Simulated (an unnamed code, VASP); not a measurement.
**Two plane-wave programs on InP**

The input POSCAR:

```
InP
1.0
    4.1681106500      0.0000000000      0.0000000000
   -2.0840553300      3.6096897100      0.0000000000
    0.0000000000      0.0000000000      6.8399900700
In P
2 2
Direct
    0.6666666667      0.3333333333      0.5001962500
    0.3333333333      0.6666666667      0.0001962000
    0.6666666667      0.3333333333      0.8748047500
    0.3333333333      0.6666666667      0.3748047500
```

INCAR.step1

```
ALGO = Normal ; EDIFF = 1E-5
ENCUT = 520 ; GGA = PE
ISIF = 2 ; ISMEAR = 0
LASPH = T ; LCHARG = F
LREAL = F ; LWAVE = T
NBANDS = 26 ; NELM = 100
PREC = Accurate ; SIGMA = 0.01
```

File INCAR.step2:

```
AEXX = 0.1 ; ALGO = Normal
EDIFF = 1E-7 ; ENCUT = 520
HFRCUT = -1 ; ISIF = 2
ISMEAR = 0 ; ISTART = 1
LASPH = T ; LCHARG = F
LHFCALC = T ; LMIXTAU = T
LREAL = F ; LWAVE = F
METAGGA = R2SCAN ; NBANDS = 26
NELM = 100 ; PREC = Accurate
PRECFOCK = Normal ; SIGMA = 0.01
```

Contents of KPOINTS:

```
k-points
0
Gamma
  3 3 2
```

Input for the unnamed code:

```yaml
crystal:
  lattice:
    - [4.16811065, 0.0, 0.0]
    - [-2.08405533, 3.60968971, 0.0]
    - [0.0, 0.0, 6.83999007]
  atoms:
    - { symbol: In, position: [0.6666666666666666, 0.3333333333333333, 0.50019625] }
    - { symbol: In, position: [0.3333333333333333, 0.6666666666666666, 0.0001962] }
    - { symbol: P, position: [0.6666666666666666, 0.3333333333333333, 0.87480475] }
    - { symbol: P, position: [0.3333333333333333, 0.6666666666666666, 0.37480475] }
kpoints:
  mp_grid:
    grid: [3, 3, 2]
hamiltonian:
  xc: r2scanh
scf:
  occupations:
    method: fixed
output:
  eigenvalues: true
```

Measurements of this composition are mostly on another form, of space group No. 216.

Alike in both runs: task single point; functional r2SCANh; k mesh 3 × 3 × 2; no spin polarisation.

|  | VASP | unnamed code |
| --- | --- | --- |
| version | VASP 6.6.1 | unnamed code |
| potentials or method | VASP PAW PBE potentials, release 64 (In_d, P) | plane waves, PAW |
| plane-wave cutoff (eV) | 520 | 500 |
| occupations | gaussian, width 0.01 eV | fixed |
| valence electrons in the cell | 36 | 36 |

|  | VASP | unnamed code | unnamed code less VASP |
| --- | --- | --- | --- |
| gap on the k mesh at the Fermi level (eV) | 1.65 | 1.62 | -0.029 |

Caveats: the k mesh is coarse (spacing up to 0.58 Å⁻¹), so the values aren't converged, least of all with exact exchange; spin-orbit coupling is left out, which moves the levels of the heavy elements.
